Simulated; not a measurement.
Relaxing Ga18P17

Level of theory: DFT PBE, scalar-relativistic, plane waves, PAW. Settings: 420 eV cutoff, 2×2×2 k-mesh, shifted by half a step, Gaussian smearing of 0.01 eV, no spin polarisation.

What was changed: P vacancy (site b), charge +3, atoms relaxed at the host's cell.

In a supercell of 35 atoms the defect feels its periodic images.

Spin polarisation was left out.

Command:

```bash
dft run input.yaml --threads 4 --pin off --max-ram 10240MiB --backend cpu --events-out ev --progress --plain --runs-dir out
```

Input:

```yaml
crystal:
  lattice:
    - [-5.8216461943, 3.3611289974, 6.3938254169]
    - [0.0, -6.7222579948, 6.3938254169]
    - [5.8216461943, 3.3611289974, 6.3938254169]
  atoms:
    - { symbol: Ga, position: [0.3663305351, 0.699975559, 0.3655434386] }
    - { symbol: Ga, position: [0.7235323772, 0.3872024027, 0.388036553] }
    - { symbol: Ga, position: [0.0533890188, 0.7224502664, 0.7237541049] }
    - { symbol: Ga, position: [0.0532770998, 0.0574229535, 0.3880102076] }
    - { symbol: Ga, position: [0.3885083754, 0.3873154111, 0.7237742707] }
    - { symbol: Ga, position: [0.7231379655, 0.7222024675, 0.0528840668] }
    - { symbol: Ga, position: [0.7214794325, 0.0553477294, 0.7224323157] }
    - { symbol: Ga, position: [0.0561409187, 0.3900833908, 0.055966619] }
    - { symbol: Ga, position: [0.3882575071, 0.0570343103, 0.0528853918] }
    - { symbol: Ga, position: [0.809575805, 0.7732376528, 0.4334795435] }
    - { symbol: Ga, position: [0.1102452054, 0.4442054363, 0.4432982356] }
    - { symbol: Ga, position: [0.4380724175, 0.7709370357, 0.801581416] }
    - { symbol: Ga, position: [0.4343901307, 0.1442589209, 0.4347821728] }
    - { symbol: Ga, position: [0.7801274962, 0.4440746204, 0.7806527544] }
    - { symbol: Ga, position: [0.1105886662, 0.7774714782, 0.1097607493] }
    - { symbol: Ga, position: [0.110183327, 0.1140138045, 0.780675538] }
    - { symbol: Ga, position: [0.4435580256, 0.4445183813, 0.1097360831] }
    - { symbol: Ga, position: [0.7803586137, 0.1142246115, 0.1103609214] }
    - { symbol: P, position: [0.8446406083, 0.5104958583, 0.51609284] }
    - { symbol: P, position: [0.178191831, 0.8497343826, 0.8439778759] }
    - { symbol: P, position: [0.1765634731, 0.178551597, 0.5160969164] }
    - { symbol: P, position: [0.5158373875, 0.5120643042, 0.8439923679] }
    - { symbol: P, position: [0.8441267074, 0.8495875585, 0.1772205147] }
    - { symbol: P, position: [0.8461533891, 0.1800637021, 0.8463510891] }
    - { symbol: P, position: [0.1804628578, 0.5143898213, 0.1802696031] }
    - { symbol: P, position: [0.5156969702, 0.1780442348, 0.1771684144] }
    - { symbol: P, position: [0.5735101349, 0.5673716968, 0.2334053662] }
    - { symbol: P, position: [0.9035037473, 0.237412696, 0.234935301] }
    - { symbol: P, position: [0.2333463666, 0.5672676053, 0.5736744336] }
    - { symbol: P, position: [0.2334686268, 0.9074036732, 0.23341863] }
    - { symbol: P, position: [0.5699975255, 0.2370052536, 0.5699603449] }
    - { symbol: P, position: [0.9034795864, 0.5690521107, 0.9033856038] }
    - { symbol: P, position: [0.9030594198, 0.9039115133, 0.5699509196] }
    - { symbol: P, position: [0.2351147598, 0.2373976459, 0.9034063249] }
    - { symbol: P, position: [0.5694794519, 0.9033926774, 0.9025583553] }
  host:
    lattice:
      - [3.8810974629, 0.0, 0.0]
      - [-1.9405487314, 3.3611289974, 0.0]
      - [0.0, 0.0, 6.3938254169]
    atoms:
      - { symbol: Ga, position: [0.6666666667, 0.3333333333, 0.4999503397] }
      - { symbol: Ga, position: [0.3333333333, 0.6666666667, -4.96603e-05] }
      - { symbol: P, position: [0.6666666667, 0.3333333333, 0.8740496603] }
      - { symbol: P, position: [0.3333333333, 0.6666666667, 0.3740496603] }
total_charge: 3
basis:
  ecutwfc: 420
  xc_grid: 2
kpoints:
  mp_grid: { grid: [2, 2, 2], shift: [0.5, 0.5, 0.5] }
hamiltonian:
  xc: pbe
scf:
  occupations: { method: gaussian, width: 0.01 }
output:
  forces: true
  stress: false
  eigenvalues: true
  charged_corrections:
    defect_position: [0.51357211, 0.84690544, 0.51357211]
    epsilon: [[12.1748, 0.0, 0.0], [0.0, 12.1748, 0.0], [0.0, 0.0, 12.9625]]
  write_density: true
  write_potential: true
  elf: true
  volumetric_format: npy
relax:
  adjacent_minimum: "off"
  f_tol: 0.025
  max_steps: 45
```

F is the free energy.

Steps:

| step | F − F(1) (eV) | largest force component (eV/Å) |
| --- | --- | --- |
| 1 | 0.0000 | 0.812 |
| 2 | -0.2946 | 0.272 |
| 3 | -0.3286 | 0.112 |
| 4 | -0.3370 | 0.029 |
| 5 | -0.3373 | 0.026 |
| 6 | -0.3374 | 0.004 |

Relaxed structure:

```
CELL_PARAMETERS angstrom
-5.82165 3.36113 6.39383
0.00000 -6.72226 6.39383
5.82165 3.36113 6.39383
ATOMIC_POSITIONS crystal
Ga 0.36087 0.69491 0.36047
Ga 0.72419 0.38747 0.38657
Ga 0.05344 0.72101 0.72378
Ga 0.05344 0.05822 0.38657
Ga 0.38697 0.38748 0.72378
Ga 0.72418 0.72100 0.05304
Ga 0.72007 0.05411 0.71967
Ga 0.05646 0.39050 0.05606
Ga 0.38696 0.05822 0.05304
Ga 0.83355 0.76237 0.42790
Ga 0.10926 0.44329 0.44355
Ga 0.42832 0.76236 0.83314
Ga 0.42833 0.16759 0.42791
Ga 0.78190 0.44359 0.78148
Ga 0.10925 0.77800 0.10885
Ga 0.10955 0.11594 0.78148
Ga 0.44396 0.44330 0.10885
Ga 0.78190 0.11594 0.10912
P 0.84449 0.50881 0.51654
P 0.17476 0.85100 0.84408
P 0.17476 0.17853 0.51655
P 0.51696 0.50879 0.84408
P 0.84449 0.85100 0.17434
P 0.84487 0.17891 0.84444
P 0.18082 0.51485 0.18040
P 0.51696 0.17853 0.17435
P 0.57417 0.56647 0.23203
P 0.90399 0.23803 0.23420
P 0.23244 0.56647 0.57376
P 0.23243 0.90821 0.23203
P 0.56995 0.23959 0.56954
P 0.90399 0.56865 0.90359
P 0.90555 0.90398 0.56954
P 0.23461 0.23803 0.90359
P 0.56994 0.90398 0.90515
```

The run converged. The run took 2.2 min on 4 threads of AMD EPYC 7B13 (Zen 3), on a shared host, peak memory 2.8 GiB.